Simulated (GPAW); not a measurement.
Runs of GPAW 26.7.0 on SrC2. Symmetry: I4/mmm, No. 139, tetragonal system. Conventional cell: a = 4.114 Å, b = 4.114 Å, c = 6.766 Å, α = 90.00°, β = 90.00°, γ = 90.00°. Sr (site symmetry 4/mmm) is surrounded by 10 C at 2.79 to 2.97 Å. C (site symmetry 4mm) is surrounded by 1 C at 1.19 Å. 

| task | cell | k mesh | cutoff (eV) | smearing | maxiter | convergence | optimizer | fmax | max steps | mesh quality | gap on the mesh (eV) | pressure (GPa) | largest force (eV/Å) |
| --- | --- | --- | --- | --- | --- | --- | --- | --- | --- | --- | --- | --- | --- |
| single point | as given | 7 × 7 × 7 | 600 | fermi-dirac 0.05 eV | 120 | default | - | - | - | not flagged | (b) | 5.3 | 6.72 |
| relaxation of cell and atoms | relaxed to 30 GPa | 6 × 6 × 6 | 800 | fermi-dirac 0.05 eV | 150 | density=1e-05 forces=0.0001 | BFGS | 0.02 eV/Å | 60 | not flagged | 0.09 | 30.0 | - |
| relaxation of cell and atoms | relaxed | 6 × 6 × 6 | 800 | fermi-dirac 0.05 eV | 150 | density=1e-05 forces=0.0001 | BFGS | 0.02 eV/Å | 60 | not flagged | (a) | -0.1 | 0.02 |
| relaxation of cell and atoms | relaxed to 10 GPa | 6 × 6 × 6 | 800 | fermi-dirac 0.05 eV | 150 | density=1e-05 forces=0.0001 | BFGS | 0.02 eV/Å | 60 | not flagged | 0.90 | 10.0 | - |
| single point | atoms moved at random, drawn with an rms of 0.05 Å | 9 × 9 × 9 | 800 | fermi-dirac 0.05 eV | 150 | - | - | - | - | not flagged | 1.92 | 7.1 | 8.72 |
| relaxation of cell and atoms | relaxed to 20 GPa | 6 × 6 × 6 | 800 | fermi-dirac 0.05 eV | 150 | density=1e-05 forces=0.0001 | BFGS | 0.02 eV/Å | 60 | not flagged | 0.46 | 20.0 | - |
| relaxation of cell and atoms | relaxed to 5 GPa | 6 × 6 × 6 | 800 | fermi-dirac 0.05 eV | 150 | density=1e-05 forces=0.0001 | BFGS | 0.02 eV/Å | 60 | not flagged | 1.16 | 5.0 | 0.01 |

Alike in all rows: level PBEsol; potentials or basis PAW data sets generated in the run's folder for this functional, pw; no spin polarisation.

Question: Estimate the missing entries.

Answer: (a) 1.46; (b) 1.88.

Caveats: the real-space grid changes only in steps as the cell moves (some runs); an odd mesh through Γ misses points on the zone boundary, where band edges often lie (some runs); the cutoff is short for stress and forces, so pressures can be off by a GPa or more (some runs).

A k mesh can miss the band edges, and the runs leave out spin-orbit coupling on Sr.

Wall time of the runs with 3 atoms in the input: PBEsol single point (2 runs), 37 s to 1.9 min each on 1 to 4 threads or MPI ranks; PBEsol cell relaxation (5 runs), 4.7 to 6.7 min each on one thread. They ran on AMD EPYC 7R43 (Zen 3) or Arm Neoverse V1. The times give a sense of scale, and aren't a controlled comparison. The hosts were shared with other jobs, which can slow a run.
